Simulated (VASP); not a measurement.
# SnS2 (Berndtite-2T) (P-3m1) in VASP: further runs

The runs below take SnS2 (Berndtite-2T) through band structure, evGW0 quasiparticle levels, with PBEsol.

Program: VASP 6.6.1. These are calculated values, not measurements. Logs are shortened: lines on timing, memory, paths and dates and some standing lists are left out, and cuts for length are marked.

**1. Starting point**

The structure is trigonal, space group P-3m1 (No. 164). Conventional cell: a = 3.639 Å, b = 3.639 Å, c = 5.868 Å, α = 90.00°, β = 90.00°, γ = 120.00°. Sn (site symmetry -3m) is surrounded by 6 S at 2.56 Å. S (site symmetry 3m) is surrounded by 3 Sn at 2.56 Å.

**2. Band structure, PBEsol**

Contents of POSCAR:

```
SnS2
1.0
    3.6390000000      0.0000000000      0.0000000000
   -1.8195000000      3.1514664444      0.0000000000
    0.0000000000      0.0000000000      5.8680000000
Sn S
1 2
Direct
    0.0000000000      0.0000000000      0.0000000000
    0.6666666667      0.3333333333      0.7500000000
    0.3333333333      0.6666666667      0.2500000000
```

Contents of INCAR.step1:

```
SYSTEM = SnS2
PREC = Accurate ; ENCUT = 520
EDIFF = 1E-6 ; ISMEAR = 0
SIGMA = 0.02 ; LREAL = .FALSE.
LASPH = .TRUE. ; NELM = 60
ALGO = Normal ; ISIF = 2
LWAVE = .FALSE. ; LCHARG = .TRUE.
GGA = PS
```

Contents of KPOINTS.step1:

```
regular mesh
0
G
  8 8 6
  0 0 0
```

Contents of INCAR.step2:

```
SYSTEM = SnS2
PREC = Accurate ; ENCUT = 520
EDIFF = 1E-6 ; ISMEAR = 0
SIGMA = 0.05 ; LREAL = .FALSE.
LASPH = .TRUE. ; NELM = 60
ALGO = Normal ; ISIF = 2
LWAVE = .FALSE. ; LCHARG = .FALSE.
GGA = PS ; ICHARG = 11
```

Contents of KPOINTS.step2:

```
path GMKGALHA,LM,KH
15
line-mode
reciprocal
 0.0000000000  0.0000000000  0.0000000000  G
 0.5000000000  0.0000000000  0.0000000000  M

 0.5000000000  0.0000000000  0.0000000000  M
 0.3333333333  0.3333333333  0.0000000000  K

 0.3333333333  0.3333333333  0.0000000000  K
 0.0000000000  0.0000000000  0.0000000000  G

 0.0000000000  0.0000000000  0.0000000000  G
 0.0000000000  0.0000000000  0.5000000000  A

 0.0000000000  0.0000000000  0.5000000000  A
 0.5000000000  0.0000000000  0.5000000000  L

 0.5000000000  0.0000000000  0.5000000000  L
 0.3333333333  0.3333333333  0.5000000000  H

 0.3333333333  0.3333333333  0.5000000000  H
 0.0000000000  0.0000000000  0.5000000000  A

 0.5000000000  0.0000000000  0.5000000000  L
 0.5000000000  0.0000000000  0.0000000000  M

 0.3333333333  0.3333333333  0.0000000000  K
 0.3333333333  0.3333333333  0.5000000000  H
```

Potentials or basis: VASP PAW PBE potentials, release 64 (Sn_d, S).

On the command line:

```
> cat potpaw_PBE.64/Sn_d/POTCAR potpaw_PBE.64/S/POTCAR > POTCAR
> cp INCAR.step1 INCAR
> cp KPOINTS.step1 KPOINTS
> mpirun -np 1 vasp_std > vasp.out
> cp INCAR.step2 INCAR
> cp KPOINTS.step2 KPOINTS
> mpirun -np 1 vasp_std > vasp.out
```

OUTCAR:

```text
SYSTEM = SnS2
   PREC = Accurate
   ENCUT = 520
   EDIFF = 1E-6
   ISMEAR = 0
   LREAL = .FALSE.
   LASPH = .TRUE.
   NELM = 60
   ISIF = 2
   GGA = PS
   ICHARG = 11

 ion  position               nearest neighbor table
   1  0.000  0.000  0.000-   2 2.56   3 2.56   2 2.56   3 2.56   2 2.56   3 2.56
   2  0.667  0.333  0.750-   1 2.56   1 2.56   1 2.56
   3  0.333  0.667  0.250-   1 2.56   1 2.56   1 2.56

  LATTYP: Found a hexagonal cell.
 ALAT       =     3.6390000000
 C/A-ratio  =     1.6125309151

  Lattice vectors:

 A1 = (   3.6390000000,   0.0000000000,   0.0000000000)
 A2 = (  -1.8195000000,   3.1514664444,   0.0000000000)
 A3 = (   0.0000000000,   0.0000000000,   5.8680000000)

Analysis of symmetry for initial positions (statically):
=====================================================================
 Subroutine PRICEL returns:
 Original cell was already a primitive cell.

 Routine SETGRP: Setting up the symmetry group for a
 hexagonal supercell.

 Subroutine GETGRP returns: Found 12 space group operations
 (whereof 12 operations were pure point group operations)
 out of a pool of 24 trial point group operations.

The static configuration has the point symmetry D_3d.

Analysis of symmetry for dynamics (positions and initial velocities):
=====================================================================
 Subroutine PRICEL returns:
 Original cell was already a primitive cell.

 Routine SETGRP: Setting up the symmetry group for a
 hexagonal supercell.

 Subroutine GETGRP returns: Found 12 space group operations
 (whereof 12 operations were pure point group operations)
 out of a pool of 24 trial point group operations.

The dynamic configuration has the point symmetry D_3d.

 Subroutine INISYM returns: Found 12 space group operations
 (whereof 12 operations are pure point group operations),
 and found     1 'primitive' translations

----------------------------------------------------------------------------------------

                                     Primitive cell

  volume of cell :      67.2953

  direct lattice vectors                    reciprocal lattice vectors
     3.639000000  0.000000000  0.000000000     0.274800769  0.158656298  0.000000000
    -1.819500000  3.151466444  0.000000000     0.000000000  0.317312596  0.000000000
     0.000000000  0.000000000  5.868000000     0.000000000  0.000000000  0.170415815

[... 77 lines left out ...]
   NELM   =     60;   NELMIN=  2; NELMDL=  0     # of ELM steps
   EDIFF  = 0.1E-05   stopping-criterion for ELM
   LREAL  =      F    real-space projection
   EDIFFG = 0.1E-04   stopping-criterion for IOM
   NSW    =      0    number of steps for IOM
   IBRION =     -1    ionic relax: 0-MD 1-quasi-New 2-CG
   NFREE  =      0    steps in history (QN), initial steepest desc. (CG)
   ISIF   =      2    stress and relaxation
   ISYM   =      2    0-nonsym 1-usesym 2-fastsym
   POTIM  = 0.5000    time-step for ionic-motion
   TEBEG  =    0.0;   TEEND  =   0.0 temperature during run
   PSTRESS=    0.0 pullay stress
   NELECT =      26.0000    total number of electrons
   NUPDOWN=      -1.0000    fix difference up-down
   EMIN   =  10.00;   EMAX   =-10.00  energy-range for DOS
   EFERMI =   0.00;   METHOD = LEGACY
   ISMEAR =     0;   SIGMA  =   0.05  broadening in eV -4-tet -1-fermi 0-gaus
   EFERMI_NEDOS =   21; number of points for ismear=-14 and -15
   IALGO  =     38    algorithm
   IMIX   =      4    mixing-type and parameters
     AMIX     =   0.40;   BMIX     =  1.00
     AMIX_MAG =   1.60;   BMIX_MAG =  1.00
  volume/ion in A,a.u.               =      22.43       151.38
  Fermi-wavevector in a.u.,A,eV,Ry     =   1.192352  2.253218 19.343434  1.421702
  Thomas-Fermi vector in A             =   2.328392
   LORBIT       =      0    0 simple, 1 ext, 2 COOP (PROOUT), +10 PAW based schemes
   GGA     = PS    functional components
   LHFCALC =     F    Hartree Fock is set to
   AEXX    =    0.0000 exact exchange contribution
   IVDW    =     0    specifies the selected vdW correction
   LEPSILON=     F    determine dielectric tensor
   LRPA    =     F    only Hartree local field effects (RPA)
 non-spin polarized calculation
 Gauss-broadening in eV      SIGMA  =   0.05
  energy-cutoff  :      520.00
  volume of cell :       67.30
 maximum number of plane-waves:      1838
 NGX is ok and might be reduce to    28

 number of electron      26.0000007 magnetization

 Free energy of the ion-electron system (eV)
  ---------------------------------------------------
  ext. energy  EPLUGINS =         0.00000000
  ---------------------------------------------------
  free energy    TOTEN  =       -13.28404779 eV

  energy without entropy =      -13.28404779  energy(sigma->0) =      -13.28404779

 E-fermi :   4.9998     XC(G=0):  -9.8597

 val. band max:        4.7420425460   @ k =   0.0714   0.0714   0.0000
 cond. band min:       6.0813642654   @ k =   0.5000   0.0000   0.3214
 fundamental gap:      1.3393217194
 Fermi energy:         4.9997944280

 k-point     1 :       0.0000    0.0000    0.0000
  band No.  band energies     occupation
      1     -16.1321      2.00000
      2     -16.1321      2.00000
      3     -16.0787      2.00000
      4     -16.0509      2.00000
      5     -16.0509      2.00000
      6      -9.1658      2.00000
[... 457 lines left out ...]
      4     -16.0267      2.00000
      5     -16.0199      2.00000
      6      -6.9593      2.00000
[... 9 lines left out ...]
     16      10.9040      0.00000
     17      11.5420      0.00000

 [... further k-points ...]

------------------------ aborting loop because EDIFF is reached ----------------------------------------

  FORCE on cell =-STRESS in cart. coord.  units (eV):
  Direction    XX          YY          ZZ          XY          YZ          ZX
  --------------------------------------------------------------------------------------
  -------------------------------------------------------------------------------------
  Total        1.5824727      1.5824727     -0.1716863      0.0000000      0.0000000      0.0000000
  in kB       37.6757550     37.6757550     -4.0875347      0.0000000      0.0000000      0.0000000
  external PRESSURE =      23.7546584 kB  Pullay stress =       0.0000000 kB

 VOLUME and BASIS-vectors are now :
 -----------------------------------------------------------------------------
  energy-cutoff  :      520.00
  volume of cell :       67.30
      direct lattice vectors                 reciprocal lattice vectors
     3.639000000  0.000000000  0.000000000     0.274800769  0.158656298  0.000000000
    -1.819500000  3.151466444  0.000000000     0.000000000  0.317312596  0.000000000
     0.000000000  0.000000000  5.868000000     0.000000000  0.000000000  0.170415815

 POSITION                                       TOTAL-FORCE (eV/Angst)
 -----------------------------------------------------------------------------------
      0.00000      0.00000      0.00000         0.000000      0.000000      0.000000
      1.81950      1.05049      4.40100         0.000000     -0.000000     -0.196246
     -0.00000      2.10098      1.46700        -0.000000      0.000000      0.196246
 -----------------------------------------------------------------------------------
    total drift:                               -0.000000     -0.000000     -0.000000

  FREE ENERGIE OF THE ION-ELECTRON SYSTEM (eV)
  ---------------------------------------------------
  free  energy   TOTEN  =       -13.2840477875 eV

  energy  without entropy=      -13.2840477875  energy(sigma->0) =      -13.28404779
```

OSZICAR.step1:

```text
N       E                     dE             d eps       ncg     rms          rms(c)
DAV:   1     0.203044389279E+03    0.20304E+03   -0.12781E+04  1708   0.183E+03
DAV:   2     0.714069080087E+01   -0.19590E+03   -0.19260E+03  1902   0.417E+02
DAV:   3    -0.140089991118E+02   -0.21150E+02   -0.20745E+02  2114   0.124E+02
DAV:   4    -0.147069474091E+02   -0.69795E+00   -0.69674E+00  2217   0.239E+01
DAV:   5    -0.147239596453E+02   -0.17012E-01   -0.17011E-01  2582   0.369E+00    0.873E+00
DAV:   6    -0.143036487074E+02    0.42031E+00   -0.96970E-01  2618   0.122E+01    0.607E+00
DAV:   7    -0.142685886473E+02    0.35060E-01   -0.27690E-01  2321   0.415E+00    0.155E+00
DAV:   8    -0.142655155888E+02    0.30731E-02   -0.28369E-02  2283   0.185E+00    0.619E-01
DAV:   9    -0.142655060522E+02    0.95366E-05   -0.20181E-03  2145   0.372E-01    0.132E-01
DAV:  10    -0.142655043528E+02    0.16994E-05   -0.25483E-04  2445   0.127E-01    0.760E-02
DAV:  11    -0.142655254816E+02   -0.21129E-04   -0.39768E-05  2094   0.414E-02    0.116E-02
DAV:  12    -0.142655271331E+02   -0.16515E-05   -0.19434E-06  2003   0.116E-02    0.111E-02
DAV:  13    -0.142655280363E+02   -0.90325E-06   -0.16803E-06  1637   0.114E-02
   1 F= -.14265528E+02 E0= -.14265528E+02  d E =-.426503E-18
```

Run time: 80 s. Hardware: 1 thread of Intel Xeon Platinum 8488C (Sapphire Rapids), shared host; peak memory 0.28 GiB.

What came out:

```yaml
Band_gap_on_the_k_mesh: 1.35 eV, indirect (least direct gap 1.88 eV)
Band_gap_along_the_path: 1.34 eV, indirect (least direct gap 1.86 eV)
```

Levels at the corners of the path, in eV from the valence-band top:
| point | band 11 | band 12 | band 13 | band 14 | band 15 | band 16 |
| --- | --- | --- | --- | --- | --- | --- |
| Γ | -0.38 | -0.38 | -0.01 | 1.89 | 3.51 | 5.36 |
| M | -2.62 | -1.10 | -0.31 | 1.65 | 4.35 | 5.79 |
| M | -2.62 | -1.10 | -0.31 | 1.65 | 4.35 | 5.79 |
| K | -3.29 | -1.47 | -1.47 | 1.96 | 6.93 | 6.93 |
| K | -3.29 | -1.47 | -1.47 | 1.96 | 6.93 | 6.94 |
| Γ | -0.38 | -0.38 | -0.01 | 1.89 | 3.51 | 5.36 |
| Γ | -0.38 | -0.38 | -0.01 | 1.89 | 3.51 | 5.36 |
| A | -0.76 | -0.24 | -0.24 | 3.08 | 3.60 | 5.10 |
| A | -0.76 | -0.24 | -0.24 | 3.08 | 3.60 | 5.10 |
| L | -1.87 | -0.77 | -0.67 | 1.42 | 4.56 | 5.43 |
| L | -1.87 | -0.77 | -0.67 | 1.42 | 4.56 | 5.43 |
| H | -3.68 | -0.37 | -0.37 | 3.04 | 5.26 | 5.26 |
| H | -3.68 | -0.37 | -0.37 | 3.04 | 5.26 | 5.26 |
| A | -0.76 | -0.24 | -0.24 | 3.08 | 3.60 | 5.10 |
| L | -1.87 | -0.77 | -0.67 | 1.42 | 4.56 | 5.43 |
| M | -2.62 | -1.10 | -0.31 | 1.65 | 4.35 | 5.79 |
| K | -3.29 | -1.47 | -1.47 | 1.96 | 6.93 | 6.93 |
| H | -3.68 | -0.37 | -0.37 | 3.04 | 5.26 | 5.26 |

Caveat: the log is that of the step along the path at fixed density, whose energy, stress, charges and moments have no meaning; the PAW data sets were made with another functional, which shifts forces and pressure a little; spin-orbit coupling is left out, which moves the levels of the heavy elements; this functional lacks dispersion, which binds the layers, so the pressure and a relaxed spacing across them are unreliable.

**3. EvGW0 quasiparticle levels, PBEsol**

POSCAR is that of step 2.

Contents of INCAR.step1:

```
SYSTEM = SnS2
ALGO = Normal
EDIFF = 1E-8
ENCUT = 450
GGA = PS
ISMEAR = 0
LASPH = .True.
LCHARG = .False.
LREAL = .False.
LWAVE = .True.
NELM = 60
PREC = Accurate
SIGMA = 0.01
```

Contents of INCAR.step2:

```
SYSTEM = SnS2
ALGO = Exact
EDIFF = 1E-8
ENCUT = 450
GGA = PS
ISMEAR = 0
ISTART = 1
LASPH = .True.
LCHARG = .False.
LOPTICS = .True.
LREAL = .False.
LWAVE = .True.
NBANDS = 177
NELM = 1
PREC = Accurate
SIGMA = 0.01
```

Contents of INCAR.step3:

```
SYSTEM = SnS2
ALGO = EVGW0
EDIFF = 1E-8
ENCUT = 450
ENCUTGW = 150
GGA = PS
ISMEAR = 0
ISTART = 1
LASPH = .True.
LCHARG = .False.
LREAL = .False.
LWAVE = .False.
NBANDS = 177
NBANDSGW = 21
NELMGW = 4
NOMEGA = 48
PREC = Accurate
PRECFOCK = Fast
SIGMA = 0.01
```

Contents of KPOINTS:

```
k-points
0
Gamma
  4 4 3
  0 0 0
```

Potentials or basis: VASP PAW PBE potentials, release 64 (Sn_d_GW, S_GW).

On the command line:

```
> cat potpaw_PBE.64/Sn_d_GW/POTCAR potpaw_PBE.64/S_GW/POTCAR > POTCAR
> cp INCAR.step1 INCAR
> mpirun -np 1 vasp_std > vasp.out
> cp INCAR.step2 INCAR
> mpirun -np 1 vasp_std > vasp.out
> cp INCAR.step3 INCAR
> mpirun -np 1 vasp_std > vasp.out
```

OUTCAR:

```text
SYSTEM = SnS2
   EDIFF = 1E-8
   ENCUT = 450
   ENCUTGW = 150
   GGA = PS
   ISMEAR = 0
   ISTART = 1
   LASPH = .True.
   LREAL = .False.
   NELMGW = 4
   PREC = Accurate
   PRECFOCK = Fast

 ion  position               nearest neighbor table
   1  0.000  0.000  0.000-   2 2.56   3 2.56   2 2.56   3 2.56   2 2.56   3 2.56
   2  0.667  0.333  0.750-   1 2.56   1 2.56   1 2.56
   3  0.333  0.667  0.250-   1 2.56   1 2.56   1 2.56

  LATTYP: Found a hexagonal cell.
 ALAT       =     3.6390000000
 C/A-ratio  =     1.6125309151

[... 152 lines left out ...]
   HFSCREENC=   0.0000 screening length for correlation (either q_TF or 0.3 A-1)
   ENCUTFOCK=  -1.0 apply spherical cutoff to Coloumb kernel
   IVDW    =     0    specifies the selected vdW correction
   LEPSILON=     F    determine dielectric tensor
   LRPA    =     F    only Hartree local field effects (RPA)
   LRPAFORCE           =     F    calculate RPA forces
   ENCUTGW             = 150.0    cutoff for response function in eV
   ENCUTGWSOFT         = 120.0    soft cutoff for Coulomb kernel in GW response function in eV
   ENCUTLF             =  -1.0    cutoff for local field effects
   NELMGW              =     4    number of iterations in solving QP/BSE equation
   NELMHF              =     1    number of iterations in the inner HF iteration
   NKREDLFX            =     1    NKREDLFY  =   1   NKREDLFZ  =   1
 non-spin polarized calculation
 Gauss-broadening in eV      SIGMA  =   0.01
  energy-cutoff  :      450.00
  volume of cell :       67.30
 maximum number of plane-waves:      1466
 NGX is ok and might be reduce to    28
  NGX = 14; NGY = 14; NGZ = 24
   NGX = 13   NGY = 13   NGZ = 21
 maximum number of plane-waves:       288

 QP shifts <psi_nk| G(iteration)W_0 |psi_nk>: iteration 1
 for sc-GW calculations column KS-energies equals QP-energies in previous step
 and V_xc(KS)=  KS-energies - (<T + V_ion + V_H > + <T+V_H+V_ion>^1  + <V_x>^1)

 k-point   1 :       0.0000    0.0000    0.0000
  band No.  KS-energies  QP-energies   sigma(KS)   V_xc(KS)     V^pw_x(r,r')   Z            occupation Imag(sigma)

      1     -17.1100     -19.5860     -20.8981     -17.4370     -27.1123       0.7154       2.0000       0.6274
      2     -17.1100     -19.5860     -20.8981     -17.4370     -27.1123       0.7154       2.0000       0.6274
      3     -17.0678     -19.4975     -20.8333     -17.4023     -26.9659       0.7082       2.0000       0.5464
      4     -17.0374     -19.5046     -20.9031     -17.4557     -27.0358       0.7157       2.0000       0.5597
      5     -17.0374     -19.5046     -20.9031     -17.4557     -27.0358       0.7157       2.0000       0.5597
      6     -10.1011     -10.3604     -13.0479     -12.6454     -20.7425       0.6442       2.0000       1.5376
[... 894 lines left out ...]
     20      14.1367      14.1374      -9.7937      23.9313      -4.6152       0.7658       0.0000      -0.2600
     21      14.3494      14.3501      -9.6130      23.9633      -4.3892       0.7701       0.0000      -0.2876
```

OUTCAR.step2:

```text
SYSTEM = SnS2
   EDIFF = 1E-8
   ENCUT = 450
   GGA = PS
[... 797 lines left out ...]
  --------------------------------------------------------------------------------------------------------------
     0.00000    11.83328    11.83328    10.35642     0.00000    -0.00000     0.00000
     1.41844    13.78262    13.78262    14.27080     0.00000    -0.00000     0.00000
     2.83689    13.85199    13.85199     9.07335     0.00000    -0.00000     0.00000
     4.25533    11.09903    11.09903    11.46643     0.00000     0.00000     0.00000
     5.67377   -10.00069   -10.00069    -9.14076    -0.00000    -0.00000     0.00000
     7.09222    -2.70172    -2.70172     1.40274    -0.00000     0.00000    -0.00000
[... 92 lines left out ...]
   139.00746     0.96573     0.96573     0.96677    -0.00000    -0.00000    -0.00000
   140.42590     0.96652     0.96652     0.96754    -0.00000    -0.00000    -0.00000
```

It took 17 min on 1 thread of Intel Xeon 6975P-C (Granite Rapids), shared host; peak memory 0.62 GiB.

What came out:

- Band gap on the k mesh, mean-field level: 1.33 eV, indirect (least direct gap 1.86 eV)
- Quasiparticle gap: 2.38 eV
- Least direct quasiparticle gap: 2.92 eV

Quasiparticle gap after each update of the energies (eV): 2.23, 2.36, 2.38, 2.38

Caveat: the k mesh is coarse (spacing up to 0.50 Å⁻¹), so the values aren't converged; bands, screening cutoff and mesh are small and nothing is extrapolated, so the quasiparticle values aren't converged; the PAW data sets were made with another functional, which shifts forces and pressure a little; spin-orbit coupling is left out, which moves the levels of the heavy elements; an odd mesh through Γ misses points on the zone boundary, where band edges often lie; this functional lacks dispersion, which binds the layers, so the pressure and a relaxed spacing across them are unreliable.

**4. For comparison**

An earlier run on the cell as given: functional PBEsol; potentials or basis VASP PAW PBE potentials, release 64 (Sn_d, S); cutoff 520 eV; k mesh 8 × 8 × 5; occupations fermi-dirac, width 0.05 eV; no spin polarisation.

- Pressure: 1.1 GPa
- Largest force: 0.099 eV/Å
- Band gap on the k mesh: 1.39 eV, indirect (least direct gap 1.87 eV)

**5. Summary**

| task | potentials or basis | k mesh | cutoff (eV) | smearing | ladder | cutoff of the response function | frequency points | empty bands | GW scheme | mesh quality | gap on the mesh (eV) |
| --- | --- | --- | --- | --- | --- | --- | --- | --- | --- | --- | --- |
| band structure | VASP PAW PBE potentials, release 64 (Sn_d, S) | 8 × 8 × 6 | 520 | gaussian 0.02 eV | free | - | - | - | - | not flagged | 1.35 |
| evGW0 quasiparticle levels | VASP PAW PBE potentials, release 64 (Sn_d_GW, S_GW) | 4 × 4 × 3 | 450 | gaussian 0.01 eV | - | 150 | 48 | 164 | evGW0 | coarse | - |
| single point | VASP PAW PBE potentials, release 64 (Sn_d, S) | 8 × 8 × 5 | 520 | fermi-dirac 0.05 eV | free | - | - | - | - | not flagged | 1.39 |

Alike in all rows: level PBEsol; no spin polarisation; cell as given.

Caveats: some runs use coarse meshes; the PAW data sets were made with another functional, which shifts forces and pressure a little; spin-orbit coupling is left out, which moves the levels of the heavy elements; this functional lacks dispersion, which binds the layers, so the pressure and a relaxed spacing across them are unreliable; an odd mesh through Γ misses points on the zone boundary, where band edges often lie (some runs); bands, screening cutoff and mesh are small and nothing is extrapolated, so the quasiparticle values aren't converged (some runs).

Absolute energies hang on the potentials; compare differences alone.
